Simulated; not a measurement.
# CaC2 under strains and displacements

Computed with DFT PBEsol, scalar-relativistic, plane waves, PAW.

Settings: cutoff 420 eV, Γ-centred mesh 10×10×10 on the computed 3-atom cell, Gaussian smearing of 0.02 eV; no spin polarisation.

Reference cell:

```xyz
3
Lattice="-1.8949 2.4433 2.6801 1.8949 -2.4433 2.6801 1.8949 2.4433 -2.6801" Properties=species:S:1:pos:R:3 pbc="T T T"
Ca    0.0000    0.0000    0.0000
C     1.8949    1.8141    0.0000
C     0.0000    0.6292    2.6801
```

Each variant moves atoms of this cell by the vectors given, if any (Å), and then applies a symmetric strain (tensor components, Cartesian axes). The reference cell isn't relaxed at this level. Energies are per atom at zero smearing, counted from the lowest variant. Pressure is positive in compression.

1. strain (xx yy zz yz xz xy, %) 3.33 5.31 1.32 0.00 0.00 0.00; moves: C2 (0.000, 0.073, 0.000); C3 (0.000, -0.073, 0.000)
2. strain (xx yy zz yz xz xy, %) 3.11 4.56 0.83 0.00 0.00 0.00; moves: C2 (0.000, 0.122, 0.000); C3 (0.000, -0.122, 0.000)
3. strain (xx yy zz yz xz xy, %) 1.90 3.84 5.87 0.37 -0.28 -0.84; moves: Ca1 (-0.052, 0.102, -0.028); C2 (-0.106, 0.023, -0.011); C3 (0.158, -0.125, 0.039)
4. strain (xx yy zz yz xz xy, %) 6.07 -4.80 2.33 -1.39 1.59 4.94; moves: C2 (-0.067, -0.030, -0.007); C3 (0.067, 0.030, 0.007)
5. strain (xx yy zz yz xz xy, %) -1.92 -0.54 -4.23 -1.10 0.00 0.00; moves: Ca1 (0.000, -0.085, 0.103); C2 (0.000, 0.029, 0.090); C3 (0.000, 0.056, -0.194)
6. strain (xx yy zz yz xz xy, %) 9.00 2.70 -2.69 0.00 0.00 0.00; moves: Ca1 (0.016, 0.000, 0.000); C2 (-0.008, -0.122, 0.000); C3 (-0.008, 0.122, 0.000)

| result | ΔE (meV/atom) | P (GPa) | largest force (eV/Å) | gap on mesh (eV) |
| --- | --- | --- | --- | --- |
| A | 789.9 | 21.76 | 28.51 | 3.08 |
| B | 141.1 | 2.98 | 9.26 | 2.79 |
| C | 49.4 | -2.04 | 4.16 | 1.75 |
| D | 589.8 | -17.57 | 9.28 | 1.12 |
| E | 135.3 | 1.89 | 8.01 | 2.76 |
| F | 0.0 | -4.97 | 1.51 | 1.96 |

(1) Which variant gave which result?

Some atoms are far too close here, so the PAW spheres overlap strongly and the numbers are rough.

## Answers

(1) A is 2, B is 1, C is 5, D is 6, E is 3, F is 4.

Run times: 6 timed runs behind this (PBEsol single point; inputs of 3 atoms) took 11 to 66 s of wall time each (median 29 s), on one thread (processor not recorded). Launch command: `dft run input.yaml --threads 1 --pin off --max-ram 1331MiB --backend cpu --events-out ev --progress --plain --runs-dir out`. The program was a development build.
